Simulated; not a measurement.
A plane-wave DFT run (scalar-relativistic PAW potentials unless the input names others): input and command.

```yaml
crystal:
  lattice:
    - [-1.28409285, 1.28409285, -1.28409285]
    - [-1.28409285, -1.28409285, 1.28409285]
    - [0.0, 5.35030127, 4.92244153]
  atoms:
    - { symbol: Ti, position: [-0.0728875, 0.0728875, 0.875] }
    - { symbol: Ti, position: [0.4895875, 0.5104125, 0.125] }
    - { symbol: Ti, position: [-0.0312375, 0.0312375, 0.375] }
    - { symbol: Ti, position: [0.4479375, 0.5520625, 0.625] }
basis:
  ecutwfc: 420
kpoints:
  mp_grid: { grid: [22, 22, 7] }
hamiltonian:
  xc: pbesol
scf:
  occupations: { method: gaussian, width: 0.15 }
  max_iter: 80
output:
  forces: true
  eigenvalues: true
  stress: true
```

```bash
dft run input.yaml --threads 2 --pin off --max-ram 5120MiB --backend cpu --events-out ev --progress --plain --runs-dir out
```

Abridged log:
```
Pseudopotentials: kind: paw
Pseudopotential: Ti, paw, valence charge 12, recommended cutoff 420 eV (normal)
Functional definition: PBEsol
Crystal: 4 atoms, lattice volume = 33.877 Å³
Basis set: ecut = 420 eV, 663 PW (Γ), exchange–correlation on 30×30×100 points (8 copies of the dense FFT grid, shifted against one another)
Bands: 29, of which v1, the nominal top of the filled ones, is band 24 counted from 1 (23 counted from 0)
Symmetry: 4 space group operations
Space group: C2/m (ITA 12), of the structure as read, at distance tolerance 3.2e-5 Å
k-points: 892 of 3388
Initial density: superposition of atomic densities (neutral atoms: chi_scale 0, normalization atom), corrected by the library's trained network
Initial wavefunctions: pseudopotential atomic-orbital guess
Functional: x = pbesol(κ = 0.804, μ = 0.12345679), c = pbesol(β = 0.046)
SCF iter   1: F=—  HF=-9882.726198 eV  |F-HF|=—  |Δ(HF+E_count)|=         —  Δρ=7.21e-2  dr2=1.28e0  ethr=1.77e-3  ⟨swp⟩=4.6  Hψ=96683  notcnv=0
SCF iter   2: F=—  HF=-9882.290953 eV  |F-HF|=—  |Δ(HF+E_count)|=   4.35e-1  Δρ=3.42e-2  dr2=4.26e-1  ethr=1.77e-3  ⟨swp⟩=3.0  Hψ=57850  notcnv=0  defer=314
SCF iter   3: F=—  HF=-9882.203109 eV  |F-HF|=—  |Δ(HF+E_count)|=   8.78e-2  Δρ=4.35e-3  dr2=5.51e-3  ethr=8.88e-4  ⟨swp⟩=3.0  Hψ=50316  notcnv=0  defer=314
SCF iter   4: F=—  HF=-9882.203454 eV  |F-HF|=—  |Δ(HF+E_count)|=   3.45e-4  Δρ=2.08e-3  dr2=1.07e-2  ethr=1.15e-5  ⟨swp⟩=2.0  Hψ=43354  notcnv=0  defer=314
SCF iter   5: F=—  HF=-9882.202680 eV  |F-HF|=—  |Δ(HF+E_count)|=   7.74e-4  Δρ=4.04e-4  dr2=2.24e-4  ethr=1.15e-5  ⟨swp⟩=2.2  Hψ=35201  notcnv=0  defer=314
SCF iter   6: F=—  HF=-9882.202677 eV  |F-HF|=—  |Δ(HF+E_count)|=   3.01e-6  Δρ=1.31e-4  dr2=1.41e-5  ethr=4.68e-7  ⟨swp⟩=2.0  Hψ=35052  notcnv=0  defer=314
SCF iter   7: F=—  HF=-9882.202690 eV  |F-HF|=—  |Δ(HF+E_count)|=   1.33e-5  Δρ=4.67e-5  dr2=2.42e-6  ethr=2.94e-8  ⟨swp⟩=2.0  Hψ=40075  notcnv=0  defer=314
SCF iter   8: F=—  HF=-9882.202690 eV  |F-HF|=—  |Δ(HF+E_count)|=   3.89e-7  Δρ=1.16e-5  dr2=2.01e-7  ethr=5.05e-9  ⟨swp⟩=2.1  Hψ=32183  notcnv=0  defer=314
SCF iter   9: F=-9882.202690 eV  HF=-9882.202690 eV  |F-HF|=2.60e-9  |Δ(HF+E_count)|=   2.14e-8  Δρ=1.61e-6  dr2=2.98e-9  ethr=2.08e-10  ⟨swp⟩=6.3  Hψ=92760  notcnv=0
SCF 1 converged in 9 iterations: F = -9882.202690 eV  dr2 = 2.98e-9
SCF converged after 9 iterations
Free energy (F): -9882.202690 eV
Harris-Foulkes:  -9882.202690 eV  (|F-HF|=2.60e-9)
Internal energy: -9882.179633 eV  (E = F + TS)
E sigma→0 (E₀):  -9882.191161 eV
Entropy (-TS):   -0.023057 eV (-5.764 meV/atom)
Fermi energy:    28.430285 eV
--- Forces (eV/Å), atoms counted from 1 ---
  atom   1  Ti     0.00000000     0.30171278    -0.78490808
  atom   2  Ti     0.00000000    -0.30171278     0.78490808
  atom   3  Ti     0.00000000    -0.00217662    -0.12921341
  atom   4  Ti     0.00000000     0.00217662     0.12921341
--- Stress (GPa, compression-positive) ---
      202.732239       0.000000       0.000000
        0.000000     197.714728       1.014964
        0.000000       1.014964     204.023771
  P = ⅓ Tr σ = 201.4902 GPa (2014.902 kbar)
```

Problem. The run was meant for a cell not far from equilibrium. Find the fault.

Solution. The fault is a lattice far too small (lattice vectors times 0.800). Setting it back cures it. The run converged all the same, with an energy at zero smearing 3.3 eV/atom above the reference's, pressure 201.49 GPa, largest force 0.841 eV/Å, no gap on the mesh, so convergence alone doesn't show that an input is right. A reference run of the cell with lattice vectors -1.6051 1.6051 -1.6051; -1.6051 -1.6051 1.6051; 0.0000 6.6879 6.1531 Å and the atoms in their places converged with pressure 0.13 GPa, largest force 0.161 eV/Å, no gap on the mesh.

Time: 29 s on 2 threads of Arm Neoverse V1, with other jobs on the host, peak memory 0.92 GiB.